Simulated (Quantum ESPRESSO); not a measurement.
The system is SmO.

```
Sm O
1.0
     0.00000    2.51600    2.51600
     2.51600    0.00000    2.51600
     2.51600    2.51600    0.00000
Sm O
1 1
Direct
  0.00000 0.00000 0.00000
  0.50000 0.50000 0.50000
```

- Program: Quantum ESPRESSO 7.5
- Task: single point
- Functional: PBEsol
- Potentials or basis: SSSP 1.3 efficiency PBE
- Cutoff: 748 eV
- Density cutoff: 5987 eV
- k mesh: 9 × 9 × 9
- Occupations: fermi-dirac, width 0.05 eV
- Spin: collinear spin, ferromagnetic start
- Starting moments: [5.0, 0.0] μB

On this cell: pressure -5.7 GPa; largest force zero by symmetry; net moment 5.82 μB per cell; site moments Sm +5.43; O -0.09 μB; band gap on the k mesh none (metal or under the smearing width).

The same run follows on a disturbed copy (atoms moved at random, drawn with an rms of 0.05 Å):

```
Sm O
1.0
     0.00000    2.51600    2.51600
     2.51600    0.00000    2.51600
     2.51600    2.51600    0.00000
Sm O
1 1
Cartesian
  0.0422 0.0115 -0.0175
  2.4566 2.5189 2.5119
```

Problem. What does the disturbed cell give?

Solution. The energy (extrapolated to zero smearing) moves by +10.4 meV/atom; pressure -5.1 GPa; largest force 0.397 eV/Å; net moment 5.83 μB per cell; site moments Sm +5.39; O -0.09 μB; band gap on the k mesh none (metal or under the smearing width).

Forces on the atoms (eV/Å):
```
Sm  -0.393 -0.032  0.050
O    0.393  0.032 -0.050
```

Stress tensor (GPa, compression positive):
```
-4.46  0.00  0.01
 0.00 -5.50  0.00
 0.01  0.00 -5.49
```

Caveats: the potentials were made for another functional, which shifts forces and pressure; the magnetic or orbital state may not be the lowest; spin-orbit coupling is left out, which moves the levels of the heavy elements; without U or exact exchange the f levels are misplaced, which can close gaps and shift moments and volumes.

Cost: of two timed runs behind this (PBEsol single point; inputs of 2 atoms), the shorter took 71 s of wall time and the longer 4.9 min, on 2 MPI ranks of Arm Neoverse V2. Launch command of the longer: `OMP_NUM_THREADS=1 mpirun -n 2 pw.x -nk 2 -in pw.in > pw.out`. The hosts were shared with other jobs.
